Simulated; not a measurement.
Runs of the program on YbSi2. It takes space group P6/mmm (No. 191, hexagonal). The conventional cell has a = 3.771 Å, b = 3.771 Å, c = 4.098 Å, α = 90.00°, β = 90.00°, γ = 120.00°. Around Yb (site symmetry 6/mmm) lie 12 Si at 2.99 Å. Si (site symmetry -6m2) is surrounded by 3 Si at 2.18 Å.

```tsv
task	level	spin	U	fixed moment (μB)	k mesh	hubbard projectors	double counting	gap on the mesh (eV)	pressure (GPa)	moment (μB)
single point	PBEsol	collinear, program default start	-	0.0	7 × 7 × 6	-	-	-	(a)	0.00
projected density of states	PBEsol+U	collinear, ferromagnetic start	Yb f U = 3 eV	-	8 × 8 × 7	ortho-atomic (the default)	fll (the default)	none	12.6	0.00
single point	PBEsol	collinear, ferromagnetic start	-	0.8	7 × 7 × 6	-	-	-	12.5	0.80
single point	PBEsol	collinear, ferromagnetic start	-	0.2	7 × 7 × 6	-	-	-	11.4	0.20
projected density of states	PBEsol+U	collinear, ferromagnetic start	Yb f U = 6 eV	-	8 × 8 × 7	ortho-atomic (the default)	fll (the default)	none	14.0	0.00
projected density of states	PBEsol+U	collinear, ferromagnetic start	Yb f U = 5 eV	-	8 × 8 × 7	ortho-atomic (the default)	fll (the default)	none	(c)	0.00
projected density of states	PBEsol+U	collinear, ferromagnetic start	Yb f U = 8 eV	-	8 × 8 × 7	ortho-atomic (the default)	fll (the default)	none	14.8	0.00
single point	PBEsol	collinear, ferromagnetic start	-	2.0	7 × 7 × 6	-	-	-	(b)	2.00
```

Alike in all rows: potentials or basis built-in PAW; cell as given; cutoff (eV) 420; smearing fermi-dirac 0.05 eV.

Problem. Estimate the missing entries.

Solution. (a) 11.3; (b) 16.3; (c) 13.5.

Caveats: spin-orbit coupling is left out, which moves the levels of the heavy elements; the PAW data sets come from PBE, with cores solved anew for the run's functional, which leaves a small shift of forces and pressure; the total moment is fixed, so each spin has its own Fermi level (some runs); without U or exact exchange the f levels are misplaced, which can close gaps and shift moments and volumes (some runs); the thresholds are loose for stress (some runs); the magnetic or orbital state may not be the lowest (some runs).

A k mesh can miss the band edges, and the runs leave out spin-orbit coupling on Yb.

A gap of «none» marks a metal or a gap under the smearing width.

Time and hardware: 8 timed runs behind this (inputs of 3 atoms) took 4.8 s to 2.9 min of wall time each (median 73 s), on 2 threads of Intel Xeon at 2.5 GHz (Skylake/Cascade Lake). Launch command: `dft run input.yaml --threads 2 --pin off --max-ram 5632MiB --backend cpu --events-out ev --progress --plain --runs-dir out`. The hosts were shared, and the program was a development build.
